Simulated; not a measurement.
CHCl3 on a (001) slab of TiSe$_{2}$ (P-3m1 (No. 164)), 3 planes, outer planes Se (top) and Se (bottom), 1 a cell of 42.0 Å², relaxed and still whole (its atoms last):

```yaml
crystal:
  lattice:
    - [6.96077, 0.00000, 0.00000]
    - [-3.48039, 6.02820, 0.00000]
    - [0.00000, 0.00000, 22.81127]
  atoms:
    - { symbol: Se, position: [0.33333, 0.16667, 0.35070] }
    - { symbol: Se, position: [0.33333, 0.66667, 0.35070] }
    - { symbol: Se, position: [0.83333, 0.16667, 0.35070] }
    - { symbol: Se, position: [0.83333, 0.66667, 0.35070] }
    - { symbol: Ti, position: [0.00046, 0.00031, 0.41945] }
    - { symbol: Ti, position: [0.99985, 0.49954, 0.41945] }
    - { symbol: Ti, position: [0.50000, 0.00000, 0.41901] }
    - { symbol: Ti, position: [0.49969, 0.50015, 0.41945] }
    - { symbol: Se, position: [0.16667, 0.33333, 0.48816] }
    - { symbol: Se, position: [0.16803, 0.83384, 0.48767] }
    - { symbol: Se, position: [0.66581, 0.33197, 0.48767] }
    - { symbol: Se, position: [0.66616, 0.83419, 0.48767] }
    - { symbol: Cl, position: [0.55966, 0.58642, 0.64364] }
    - { symbol: C, position: [0.83333, 0.66667, 0.62064] }
    - { symbol: Cl, position: [0.02676, 0.94034, 0.64364] }
    - { symbol: Cl, position: [0.91358, 0.47324, 0.64364] }
    - { symbol: H, position: [0.83333, 0.66667, 0.57271] }
```

The calculation used DFT PBE+D3(BJ), scalar-relativistic, plane waves, PAW. Plane waves to 420 eV, a k mesh through Γ of 3×3×1 on the computed 17-atom cell and Gaussian smearing (0.10 eV); no spin polarisation. The cell repeats along c with a dipole correction in the vacuum.

It binds with 0.48 eV a molecule against the clean slab and the free molecule (no zero-point or thermal terms); its shortest contact is H–Se 2.80 Å. Take first-order desorption with no barrier to adsorption, no reaction on the face and an assumed prefactor of 10^13 s⁻¹.

Task: How long does a molecule stay at 473 K?

Result: τ = ν⁻¹·exp(E/k_BT) with k_BT = 0.0408 eV: E/k_BT = 11.8, so τ ≈ 1×10^-8 s. At about one hit a site a second (10⁻⁶ mbar) the coverage is near τ × 1 s⁻¹, so a layer needs roughly 8×10^1 mbar.

Task: Where does its peak lie in a desorption experiment heated at 1 K/s?

Result: The peak obeys E/(k_B·T_p²) = (ν/β)·exp(−E/k_BT_p). Solving gives T_p ≈ 176 K (E/k_BT_p = 31.6). An error of 0.1 eV in E moves it by about 37 K, and larger molecules have larger prefactors, which lowers it.

Task: Is this physisorption or chemisorption?

Result: The tightest contact, Cl–Se 3.86 Å, is 1.74 times the sum of covalent radii, and deformation and lateral interaction add up to -0.07 eV; about 0.02 e cross the plane between them. This is physisorption.

Wall times, where recorded: PBE+D3(BJ) single point (3 runs, 5 to 17 atoms), 1.5 to 5.7 s each on 4 threads; PBE+D3(BJ) cell relaxation (3 atoms), 64 s on one thread; PBE+D3(BJ) relaxation (4 runs, 5 to 17 atoms), 18 s to 7.1 min each on 4 threads. They ran on various Intel Xeon processors. Launch command of the longest: `dft run input.yaml --threads 4 --pin off --max-ram 12288MiB --backend cpu --events-out ev --progress --plain --runs-dir out`. The times give a sense of scale, and aren't a controlled comparison. The hosts were shared with other jobs. The program was a development build.
